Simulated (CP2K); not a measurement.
Crystal: MnSe.

```
Se Mn
1.0
     4.11536    0.00000    0.00000
     2.05768    3.56401    0.00000
     2.05768    1.18800    3.36018
Se Mn
1 1
Cartesian
  6.1730 3.5640 2.5201
  0.0000 0.0000 0.0000
```

Program: CP2K 2026.2. Alike in all runs: spin collinear, ferromagnetic start; cell as given; k mesh 8 × 8 × 8; smearing fermi-dirac 0.05 eV.

Q: Order these runs on this cell by their pressure, lowest first.
A. level r2SCAN; potentials or basis POTENTIAL_UZH Se GTH-SCAN-q6, Mn GTH-SCAN-q15; TZVP-MOLOPT-SCAN-GTH, TZVP-MOLOPT-SR-GTH basis; EPS_DEFAULT 1.0E-10; NGRIDS 4; CUTOFF of the grids 750 Ry; points a segment of the path (NPOINTS) 6; bands added on the path 4
B. level PBEsol; potentials or basis POTENTIAL_UZH Se GTH-PBE-q6; GTH_POTENTIALS Mn GTH-PBE-q15; TZVP-MOLOPT-PBE-GTH, TZVP-MOLOPT-SR-GTH basis; EPS_DEFAULT 1.0E-10; NGRIDS 4; CUTOFF of the grids 500 Ry
C. level LDA; potentials or basis GTH_POTENTIALS Se GTH-PADE-q6, Mn GTH-PADE-q15; TZVP-MOLOPT-PBE-GTH, TZVP-MOLOPT-SR-GTH basis; EPS_DEFAULT 1.0E-9; NGRIDS 5; CUTOFF of the grids 500 Ry; points a segment of the path (NPOINTS) 6; bands added on the path 4

A: C (-2.1 GPa), B (1.1 GPa), A (3.7 GPa).

Caveats: the basis of atomic orbitals isn't converged, which shifts pressures, moduli and gaps; a cell with one magnetic atom can't hold antiferromagnetic order, which such compounds often take; the potentials were made for another functional, which shifts forces and pressure (some runs).

Wall time of the runs with 2 atoms in the input: LDA band structure, 37 s; PBEsol single point, 44 s; r2SCAN band structure, 97 s. They ran on one thread of Intel Xeon 6975P-C (Granite Rapids). Launch command of the longest: `OMP_NUM_THREADS=1 cp2k.psmp -i mnse_bands.inp -o mnse_bands.out`. This isn't a like-for-like benchmark. The hosts were shared with other jobs, which can slow a run.
